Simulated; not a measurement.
Input and command of a plane-wave DFT calculation:

```yaml
crystal:
  lattice:
    - [0.0, 2.1049485616, 2.73643313]
    - [2.1049485616, 0.0, 2.73643313]
    - [2.1049485616, 2.1049485616, 0.0]
  atoms:
    - { symbol: Zr, position: [0.0, 0.0, 0.0] }
    - { symbol: "N", position: [0.5, 0.5, 0.5] }
basis:
  ecutwfc: 420
kpoints:
  mp_grid: { grid: [24, 24, 24] }
hamiltonian:
  xc: pbe
scf:
  occupations: { method: gaussian, width: 0.15 }
output:
  forces: true
  stress: true
  eigenvalues: true
```

```bash
dft run input.yaml --threads 1 --pin off --max-ram 2560MiB --backend cpu --events-out ev --progress --plain --runs-dir out
```

Processor: AMD EPYC 7R13 Processor (Zen 3), 1 thread, on a host shared with other jobs.

Question: How long does it run, and how much memory does it take?

Answer: About 13 s on 1 thread of AMD EPYC 7R13 Processor (Zen 3) (shared host), peak memory 0.65 GiB. It solves 13 bands at 1063 k points (the mesh reduced by the symmetry that the task leaves, which can be less than the crystal's) with about 469 plane waves, in 6 SCF iterations.
